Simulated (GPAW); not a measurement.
# PtS (P4_2/mmc) in GPAW: further runs

One crystal, PtS, is run at these levels: AM05, RPBE, PBE; tasks: dielectric tensor, G0W0 quasiparticle levels.

All numbers are computed with GPAW 26.7.0; they aren't measurements. Logs are shortened: lines on timing, memory, paths and dates and some standing lists are left out, and cuts for length are marked. The log counts tension as positive stress, the text compression.

## Step 1: The crystal as given

It takes space group P4_2/mmc (No. 131, tetragonal). The conventional cell has a = 3.494 Å, b = 3.494 Å, c = 6.116 Å, α = 90.00°, β = 90.00°, γ = 90.00°. Pt (site symmetry mmm) has 4 S at 2.32 Å as nearest neighbours. S (site symmetry -4m2) has 4 Pt at 2.32 Å as nearest neighbours.

The cell comes from a database or a generator and needn't be the stable form of this composition.

## Step 2: Dielectric tensor, AM05

run.py reads:

```python
import numpy as np
from ase import Atoms
from ase.dft.bandgap import bandgap
from ase.io import write
from gpaw import GPAW, PW, setup_paths
from gpaw.response.df import DielectricFunction

setup_paths.insert(0, '.')

atoms = Atoms(['Pt', 'Pt', 'S', 'S'],
              cell=[[3.49446173, 0.0, 0.0],
                    [0.0, 3.49446173, 0.0],
                    [0.0, 0.0, 6.11629389]],
              scaled_positions=[[0.0, 0.5, 0.0],
                                [0.5, 0.0, 0.5],
                                [0.0, 0.0, 0.25],
                                [0.0, 0.0, 0.75]],
              pbc=True)

calc = GPAW(mode=PW(500),
            xc='AM05',
            kpts={'size': (6, 6, 3), 'gamma': True},
            occupations={'name': 'fermi-dirac', 'width': 0.001},
            nbands=39,
            convergence={'density': 1e-06},
            maxiter=150,
            txt='gpaw.txt')
atoms.calc = calc
energy = atoms.get_potential_energy()
calc.write('gs.gpw')
write('result.traj', atoms)
print(f'Energy: {energy:.6f} eV')
print('Fermi level:', round(calc.get_fermi_level(), 4), 'eV')
print(f'Gap: {bandgap(calc)[0]:.4f} eV, direct: {bandgap(calc, direct=True)[0]:.4f} eV')

for size in [(6, 6, 3)]:
    name = 'x'.join(str(n) for n in size)
    dense = calc.fixed_density(kpts={'size': size, 'gamma': True},
                               nbands=68, convergence={'bands': 62, 'eigenstates': 1e-7},
                               update_fermi_level=True, txt=f'dense-{name}.txt')
    dense.write(f'{name}.gpw', mode='all')
    df = DielectricFunction(f'{name}.gpw', frequencies=np.array([0.0]), hilbert=False, eta=0.001,
                            ecut=80, nbands=62, intraband=False, txt=f'df-{name}.txt')
    for xc in ['RPA']:
        for direction in ['x', 'y', 'z', [0, 1, 1], [1, 0, 1], [1, 1, 0]]:
            e0, e = df.get_macroscopic_dielectric_constant(xc=xc, direction=direction)
            print(f'{name} {xc} {direction}: {e0:.4f} without, {e:.4f} with local fields')
```

Potentials or basis: PAW data sets generated in the run's folder for this functional, pw.

On the command line:

```bash
$ gpaw-setup -f AM05 Pt S
$ OMP_NUM_THREADS=1 python run.py
```

gpaw.txt:

```text
__  _  _
 | _ |_)|_||  |
 |__||  | ||/\| - 26.7.0

Input parameters:
  mode=PW(ecut=500.0),
  convergence={'density': 1e-06},
  kpts=MonkhorstPack(size=(6, 6, 3), gamma=True),
  maxiter=150,
  nbands=39,
  occupations=Occupations(name='fermi-dirac', width=0.001),
  xc=XC(name='AM05')

Diagonalizing LCAO Hamiltonian
Converting LCAO to pw mode
   .--------.
  /|        |
 * |        |
 | |        |
 S |        |
 | |        |
 | | Pt     |
 | |        |
 S .--------.
 |Pt       /
 *--------*

Atoms  # Å, Bohr magnetons
|   | symbol |        x |        y |        z |    initial magnetic moments |
|---|--------|----------|----------|----------|-----------------------------|
| 0 |     Pt | 0.000000 | 1.747231 | 0.000000 | ( 0.0000,  0.0000,  0.0000) |
| 1 |     Pt | 1.747231 | 0.000000 | 3.058147 | ( 0.0000,  0.0000,  0.0000) |
| 2 |      S | 0.000000 | 0.000000 | 1.529073 | ( 0.0000,  0.0000,  0.0000) |
| 3 |      S | 0.000000 | 0.000000 | 4.587220 | ( 0.0000,  0.0000,  0.0000) |

Unit cell  # Å
| periodic |        x |        y |        z |  lengths |    angles |
|----------|----------|----------|----------|----------|-----------|
|      yes | 3.494462 | 0.000000 | 0.000000 | 3.494462 | 90.000000 |
|      yes | 0.000000 | 3.494462 | 0.000000 | 3.494462 | 90.000000 |
|      yes | 0.000000 | 0.000000 | 6.116294 | 6.116294 | 90.000000 |

Number of symmetries: 8
Symmetry operations  # r_c * U_cc + t_c -> r_c
|   | kind |            matrix            |
|---|------|------------------------------|
| 0 |  E   |  1, 0, 0,  0, 1, 0,  0, 0, 1 |
| 1 |  σ   |  1, 0, 0,  0, 1, 0,  0, 0,-1 |
| 2 |  σ   |  1, 0, 0,  0,-1, 0,  0, 0, 1 |
| 3 |  C2  |  1, 0, 0,  0,-1, 0,  0, 0,-1 |
| 4 |  σ   | -1, 0, 0,  0, 1, 0,  0, 0, 1 |
| 5 |  C2  | -1, 0, 0,  0, 1, 0,  0, 0,-1 |
| 6 |  C2  | -1, 0, 0,  0,-1, 0,  0, 0, 1 |
| 7 |  i   | -1, 0, 0,  0,-1, 0,  0, 0,-1 |

BZ-sampling:
  Number of BZ points: 108
  Number of IBZ points: 32

  Monkhorst-Pack size: [6, 6, 3]
  Monkhorst-Pack shift: [0.08333333333333333, 0.08333333333333333, 0.0]

K-points  # in reciprocal-cell coordinates
|     |                                coordinates |     weight |
|-----|--------------------------------------------|------------|
|   0 | (  0.00000000,   0.00000000,   0.00000000) | 0.00925926 |
|   1 | (  0.00000000,   0.00000000,   0.33333333) | 0.01851852 |
|   2 | (  0.00000000,   0.16666667,   0.00000000) | 0.01851852 |
|   3 | (  0.00000000,   0.16666667,   0.33333333) | 0.03703704 |
|   4 | (  0.00000000,   0.33333333,   0.00000000) | 0.01851852 |
|   5 | (  0.00000000,   0.33333333,   0.33333333) | 0.03703704 |
|   6 | (  0.00000000,   0.50000000,   0.00000000) | 0.00925926 |
|   7 | (  0.00000000,   0.50000000,   0.33333333) | 0.01851852 |
|   8 | (  0.16666667,   0.00000000,   0.00000000) | 0.01851852 |
|   9 | (  0.16666667,   0.00000000,   0.33333333) | 0.03703704 |
| ... |                                            |            |
|  31 | (  0.50000000,   0.50000000,   0.33333333) | 0.01851852 |

Plane wave coefficients: 1910
Cutoff: 500.0 eV

Spin-components: 1 (collinear spins)
Bands:           39
Projectors:      22
Spin-degeneracy: 2
Datatype:        complex128

Parallelization:
  kpt:    1
  domain: 1
  band:   1

Density:
  Valence electrons: 44.0
  Components: 1
  Grid points: [20 20 32]
  Charge: 0.0  # |e|

Potential:
  Grid points: [20 20 32]

species:
  Pt:
    name:    Platinum
    Z:       78.0
    valence: 16
    core:    62
    charge:  0.0  # [|e|]
    compensation charges:
      type: gauss
      rc: 0.41  # [Å]
      lmax: 2
    cutoffs:
      filter: 2.26  # [Å]
      core: 2.26  # [Å]
    projectors
    | kind |    occ | energy [eV] | rcut [Å] |
    |------|--------|-------------|----------|
    |   6s |  1.000 |      -5.609 |    1.307 |
    |   5p |  6.000 |     -56.052 |    1.371 |
    |   6p |  0.000 |      -0.759 |    1.371 |
    |   5d |  9.000 |      -6.148 |    1.307 |
    |    s |        |      21.603 |    1.307 |
    |    d |        |      21.064 |    1.307 |

    Using partial waves for Pt as LCAO basis

  S:
    name:    Sulfur
    Z:       16.0
    valence: 6
    core:    10
    charge:  0.0  # [|e|]
    compensation charges:
      type: gauss
      rc: 0.24  # [Å]
      lmax: 2
    cutoffs:
      filter: 1.77  # [Å]
      core: 1.66  # [Å]
    projectors
    | kind |    occ | energy [eV] | rcut [Å] |
    |------|--------|-------------|----------|
    |   3s |  2.000 |     -17.141 |    0.974 |
    |   3p |  4.000 |      -6.951 |    0.979 |
    |    s |        |      10.071 |    0.974 |
    |    p |        |      20.260 |    0.979 |
    |    d |        |       0.000 |    0.900 |

    Using partial waves for S as LCAO basis

Reference energy: -1021871.519824  # eV

eigensolver:
  PPCG
  Converge bands: occupied
  niter=2

density mixing:
  MSR1-Mixer
  Pratt-step length: 0.05
  Maximum mixing coefficient: 0.75
  Old densities: 10
  SVD Regularization: 0.005
  Good broyden scale: 1.0
  Trust region scale: 1.0
  Backstep threshold: 4.0
  History deletion threshold: 6.0
  Fourier metric: weight=20.0, sigma=0.015

occupation numbers:
  Fermi-Dirac:
    width: 0.0010  # eV

poisson solver:
  ecut: 4000.0  # eV

xc functional:
  name: AM05 with 2 nearest neighbor stencil

convergence criteria:
- Maximum integral of absolute [dens]ity change: 1e-06 electrons / valence electron
- Maximum [total energy] change in last 3 cyles: 0.0005 eV / valence electron
- Maximum integral of absolute [eigenst]ate change: 4e-08 eV^2 / valence electron
maximum number of iterations: 150

SCF iterations
|iter     | |      energy | eigst |  dens |
|---------|-|-------------|-------|-------|
|iter:   1| |  -24.738502 | +0.59 |       |
|iter:   2| |  -24.887504 | -1.11 | -1.19 |
|iter:   3| |  -26.164863 | -0.90 | -1.20 |
|iter:   4| |  -23.986478 | -1.35 | -1.13 |
|iter:   5| |  -23.994456 | -2.68 | -1.87 |
|iter:   6| |  -23.950741 | -3.32 | -2.06 |
|iter:   7| |  -23.950660 | -4.22 | -2.64 |
|iter:   8| |  -23.950762c| -5.20 | -3.25 |
|iter:   9| |  -23.950789c| -5.82 | -3.70 |
|iter:  10| |  -23.950790c| -7.37 | -4.63 |
|iter:  11| |  -23.950790c| -8.03c| -4.97 |
|iter:  12| |  -23.950790c| -8.63c| -5.67 |
|iter:  13| |  -23.950790c| -9.27c| -6.23c|

Converged in 13 steps
Energy contributions relative to reference atoms: (reference = -1021871.519824)

Energy contributions:
  Kinetic:          -8.743049
  Coulomb:           4.777684
  Zero:             -1.060921
  External:          0.000000
  Xc:              -18.924503
  Entropy:          -0.000000
  Spinorbit:         0.000000
  ----------------------------
  Free energy:     -23.950790
  Extrapolated:    -23.950790

dipole moment: (-34.316018, -34.316018, -20.964081)  # |e|*Ang

Fermi level: 7.562
Eigenvalues  # (at kpt = [0.000, 0.000, 0.000])
| band index |      eig [eV] | occ [0-2] |
|------------|---------------|-----------|
|          0 |       -45.575 |     2.000 |
|        ... |               |           |
|         14 |         4.541 |     2.000 |
|         15 |         4.541 |     2.000 |
|         16 |         5.080 |     2.000 |
|         17 |         5.080 |     2.000 |
|         18 |         5.115 |     2.000 |
|         19 |         5.376 |     2.000 |
[... 8 lines left out ...]
|         28 |        14.808 |     0.000 |
|         29 |        14.808 |     0.000 |
|        ... |               |           |
|         38 |        24.352 |     0.000 |

Gap: 0.345 eV
Transition (v -> c):
  (s=0, k=30, n=21, [0.50, 0.50, 0.00]) -> (s=0, k=30, n=22, [0.50, 0.50, 0.00])
No difference between direct/indirect transitions
# Writing to gs.gpw (mode='')
```

It took 4.2 min on 1 thread of Intel Xeon at 2.50GHz (Skylake/Cascade Lake), shared host; peak memory 0.43 GiB.

What came out:

- Free energy: -23.9508 eV
- Band gap on the k mesh: 0.34 eV, direct
- Electronic dielectric tensor (diagonal): 13.13, 13.13, 16.45

Electronic dielectric tensor:
```
13.13  0.00  0.00
 0.00 13.13  0.00
 0.00  0.00 16.45
```

Caveat: the gap is small at this level, which inflates the dielectric constant; the long-wavelength limit can be off by several per cent where d states take part; spin-orbit coupling is left out, which moves the levels of the heavy elements; an odd mesh through Γ misses points on the zone boundary, where band edges often lie.

## Step 3: Dielectric tensor, RPBE

run.py: that of step 2 with these lines changed.

```diff
@@ -4,6 +4,4 @@
 from ase.io import write
-from gpaw import GPAW, PW, setup_paths
+from gpaw import GPAW, PW
 from gpaw.response.df import DielectricFunction
-
-setup_paths.insert(0, '.')
 
@@ -20,3 +18,3 @@
 calc = GPAW(mode=PW(500),
-            xc='AM05',
+            xc='RPBE',
             kpts={'size': (6, 6, 3), 'gamma': True},
```

Potentials or basis: the program's PAW data sets (release 1.2.1) made for this functional, pw.

On the command line:

```bash
$ OMP_NUM_THREADS=1 python run.py
```

gpaw.txt:

```text
__  _  _
 | _ |_)|_||  |
 |__||  | ||/\| - 26.7.0

Input parameters:
  mode=PW(ecut=500.0),
  convergence={'density': 1e-06},
  kpts=MonkhorstPack(size=(6, 6, 3), gamma=True),
  maxiter=150,
  nbands=39,
  occupations=Occupations(name='fermi-dirac', width=0.001),
  xc=XC(name='RPBE')

Diagonalizing LCAO Hamiltonian
Converting LCAO to pw mode
   .--------.
  /|        |
 * |        |
 | |        |
 S |        |
 | |        |
 | | Pt     |
 | |        |
 S .--------.
 |Pt       /
 *--------*

Atoms  # Å, Bohr magnetons
|   | symbol |        x |        y |        z |    initial magnetic moments |
|---|--------|----------|----------|----------|-----------------------------|
| 0 |     Pt | 0.000000 | 1.747231 | 0.000000 | ( 0.0000,  0.0000,  0.0000) |
| 1 |     Pt | 1.747231 | 0.000000 | 3.058147 | ( 0.0000,  0.0000,  0.0000) |
| 2 |      S | 0.000000 | 0.000000 | 1.529073 | ( 0.0000,  0.0000,  0.0000) |
| 3 |      S | 0.000000 | 0.000000 | 4.587220 | ( 0.0000,  0.0000,  0.0000) |

Unit cell  # Å
| periodic |        x |        y |        z |  lengths |    angles |
|----------|----------|----------|----------|----------|-----------|
|      yes | 3.494462 | 0.000000 | 0.000000 | 3.494462 | 90.000000 |
|      yes | 0.000000 | 3.494462 | 0.000000 | 3.494462 | 90.000000 |
|      yes | 0.000000 | 0.000000 | 6.116294 | 6.116294 | 90.000000 |

Number of symmetries: 8
Symmetry operations  # r_c * U_cc + t_c -> r_c
|   | kind |            matrix            |
|---|------|------------------------------|
| 0 |  E   |  1, 0, 0,  0, 1, 0,  0, 0, 1 |
| 1 |  σ   |  1, 0, 0,  0, 1, 0,  0, 0,-1 |
| 2 |  σ   |  1, 0, 0,  0,-1, 0,  0, 0, 1 |
| 3 |  C2  |  1, 0, 0,  0,-1, 0,  0, 0,-1 |
| 4 |  σ   | -1, 0, 0,  0, 1, 0,  0, 0, 1 |
| 5 |  C2  | -1, 0, 0,  0, 1, 0,  0, 0,-1 |
| 6 |  C2  | -1, 0, 0,  0,-1, 0,  0, 0, 1 |
| 7 |  i   | -1, 0, 0,  0,-1, 0,  0, 0,-1 |

BZ-sampling:
  Number of BZ points: 108
  Number of IBZ points: 32

  Monkhorst-Pack size: [6, 6, 3]
  Monkhorst-Pack shift: [0.08333333333333333, 0.08333333333333333, 0.0]

K-points  # in reciprocal-cell coordinates
|     |                                coordinates |     weight |
|-----|--------------------------------------------|------------|
|   0 | (  0.00000000,   0.00000000,   0.00000000) | 0.00925926 |
|   1 | (  0.00000000,   0.00000000,   0.33333333) | 0.01851852 |
|   2 | (  0.00000000,   0.16666667,   0.00000000) | 0.01851852 |
|   3 | (  0.00000000,   0.16666667,   0.33333333) | 0.03703704 |
|   4 | (  0.00000000,   0.33333333,   0.00000000) | 0.01851852 |
|   5 | (  0.00000000,   0.33333333,   0.33333333) | 0.03703704 |
|   6 | (  0.00000000,   0.50000000,   0.00000000) | 0.00925926 |
|   7 | (  0.00000000,   0.50000000,   0.33333333) | 0.01851852 |
|   8 | (  0.16666667,   0.00000000,   0.00000000) | 0.01851852 |
|   9 | (  0.16666667,   0.00000000,   0.33333333) | 0.03703704 |
| ... |                                            |            |
|  31 | (  0.50000000,   0.50000000,   0.33333333) | 0.01851852 |

Plane wave coefficients: 1910
Cutoff: 500.0 eV

Spin-components: 1 (collinear spins)
Bands:           39
Projectors:      22
Spin-degeneracy: 2
Datatype:        complex128

Parallelization:
  kpt:    1
  domain: 1
  band:   1

Density:
  Valence electrons: 44.0
  Components: 1
  Grid points: [20 20 32]
  Charge: 0.0  # |e|

Potential:
  Grid points: [20 20 32]

species:
  Pt:
    name:    Platinum
    Z:       78.0
    valence: 16
    core:    62
    charge:  0.0  # [|e|]
    compensation charges:
      type: gauss
      rc: 0.41  # [Å]
      lmax: 2
    cutoffs:
      filter: 2.26  # [Å]
      core: 2.26  # [Å]
    projectors
    | kind |    occ | energy [eV] | rcut [Å] |
    |------|--------|-------------|----------|
    |   6s |  1.000 |      -5.516 |    1.307 |
    |   5p |  6.000 |     -55.971 |    1.371 |
    |   6p |  0.000 |      -0.856 |    1.371 |
    |   5d |  9.000 |      -6.087 |    1.307 |
    |    s |        |      21.695 |    1.307 |
    |    d |        |      21.125 |    1.307 |

    Using partial waves for Pt as LCAO basis

  S:
    name:    Sulfur
    Z:       16.0
    valence: 6
    core:    10
    charge:  0.0  # [|e|]
    compensation charges:
      type: gauss
      rc: 0.24  # [Å]
      lmax: 2
    cutoffs:
      filter: 1.77  # [Å]
      core: 1.66  # [Å]
    projectors
    | kind |    occ | energy [eV] | rcut [Å] |
    |------|--------|-------------|----------|
    |   3s |  2.000 |     -17.247 |    0.974 |
    |   3p |  4.000 |      -6.991 |    0.979 |
    |    s |        |       9.964 |    0.974 |
    |    p |        |      20.220 |    0.979 |
    |    d |        |       0.000 |    0.900 |

    Using partial waves for S as LCAO basis

Reference energy: -1022502.257982  # eV

eigensolver:
  PPCG
  Converge bands: occupied
  niter=2

density mixing:
  MSR1-Mixer
  Pratt-step length: 0.05
  Maximum mixing coefficient: 0.75
  Old densities: 10
  SVD Regularization: 0.005
  Good broyden scale: 1.0
  Trust region scale: 1.0
  Backstep threshold: 4.0
  History deletion threshold: 6.0
  Fourier metric: weight=20.0, sigma=0.015

occupation numbers:
  Fermi-Dirac:
    width: 0.0010  # eV

poisson solver:
  ecut: 4000.0  # eV

xc functional:
  name: RPBE with 2 nearest neighbor stencil

convergence criteria:
- Maximum integral of absolute [dens]ity change: 1e-06 electrons / valence electron
- Maximum [total energy] change in last 3 cyles: 0.0005 eV / valence electron
- Maximum integral of absolute [eigenst]ate change: 4e-08 eV^2 / valence electron
maximum number of iterations: 150

SCF iterations
|iter     | |      energy | eigst |  dens |
|---------|-|-------------|-------|-------|
|iter:   1| |  -21.312148 | +0.57 |       |
|iter:   2| |  -21.469749 | -1.11 | -1.20 |
|iter:   3| |  -22.621941 | -0.96 | -1.21 |
|iter:   4| |  -20.720521 | -1.40 | -1.16 |
|iter:   5| |  -20.737373 | -2.64 | -1.84 |
|iter:   6| |  -20.694049 | -3.32 | -2.07 |
|iter:   7| |  -20.694488 | -4.17 | -2.66 |
|iter:   8| |  -20.694721c| -5.06 | -3.18 |
|iter:   9| |  -20.694756c| -5.73 | -3.71 |
|iter:  10| |  -20.694757c| -6.96 | -4.52 |
|iter:  11| |  -20.694757c| -7.92c| -4.95 |
|iter:  12| |  -20.694757c| -8.48c| -5.69 |
|iter:  13| |  -20.694757c| -8.99c| -6.10c|

Converged in 13 steps
Energy contributions relative to reference atoms: (reference = -1022502.257982)

Energy contributions:
  Kinetic:           0.559365
  Coulomb:          -3.471468
  Zero:             -0.968210
  External:          0.000000
  Xc:              -16.814444
  Entropy:          -0.000000
  Spinorbit:         0.000000
  ----------------------------
  Free energy:     -20.694757
  Extrapolated:    -20.694757

dipole moment: (-34.323058, -34.323059, -20.906703)  # |e|*Ang

Fermi level: 7.761
Eigenvalues  # (at kpt = [0.000, 0.000, 0.000])
| band index |      eig [eV] | occ [0-2] |
|------------|---------------|-----------|
|          0 |       -45.345 |     2.000 |
|        ... |               |           |
|         14 |         4.727 |     2.000 |
|         15 |         4.727 |     2.000 |
|         16 |         5.294 |     2.000 |
|         17 |         5.294 |     2.000 |
|         18 |         5.324 |     2.000 |
|         19 |         5.596 |     2.000 |
[... 8 lines left out ...]
|         28 |        15.085 |     0.000 |
|         29 |        15.085 |     0.000 |
|        ... |               |           |
|         38 |        24.649 |     0.000 |

Gap: 0.407 eV
Transition (v -> c):
  (s=0, k=30, n=21, [0.50, 0.50, 0.00]) -> (s=0, k=30, n=22, [0.50, 0.50, 0.00])
No difference between direct/indirect transitions
# Writing to gs.gpw (mode='')
```

df-6x6x3.txt:

```text
FrequencyGridDescriptor(from 0.000 to 0.000 eV, 1 points)
FrequencyGridDescriptor(from 0.000 to 0.000 eV, 1 points)

Calculating chi0 body with:
    Ground state adapter containing:
    Number of spins: 1
    Number of kpoints: 108
    Number of irreducible kpoints: 32
    Number of completely occupied states: 22
    Number of partially occupied states: 22

    Linear response parametrization:
    q_c: [0.0, 0.0, 0.0]
    Number of frequency points: 1
    Planewave cutoff: 80.0
    Number of bands: 62
    Number of planewaves: 133
    Broadening (eta): 0.001

Integrating chi0 body.

Symmetries of q_c:
    Direct symmetries (Uq -> q): 8
    Indirect symmetries (TUq -> q): 0
In total 8 allowed symmetries.

Integral kind: response function

Calculating chi0 optical extensions with:
    Ground state adapter containing:
    Number of spins: 1
    Number of kpoints: 108
    Number of irreducible kpoints: 32
    Number of completely occupied states: 22
    Number of partially occupied states: 22

    Linear response parametrization:
    Number of frequency points: 1
    Planewave cutoff: 80.0
    Number of bands: 62
    Number of planewaves: 133
    Broadening (eta): 0.001
Integrating chi0 head and wings.

Symmetries of q_c:
    Direct symmetries (Uq -> q): 8
    Indirect symmetries (TUq -> q): 0
In total 8 allowed symmetries.

Integral kind: response function wings

Finished calculating chi0
```

Run time: 3.9 min. Hardware: 1 thread of Intel Xeon at 2.50GHz (Skylake/Cascade Lake), shared host; peak memory 0.43 GiB.

Results:

- Free energy: -20.6948 eV
- Band gap on the k mesh: 0.41 eV, direct
- Electronic dielectric tensor (diagonal): 12.14, 12.14, 15.61

Electronic dielectric tensor:
```
12.14  0.00  0.00
 0.00 12.14  0.00
 0.00  0.00 15.61
```

Caveat: the gap is small at this level, which inflates the dielectric constant; the long-wavelength limit can be off by several per cent where d states take part; spin-orbit coupling is left out, which moves the levels of the heavy elements; an odd mesh through Γ misses points on the zone boundary, where band edges often lie.

(Part 1 of 2 ends here.)
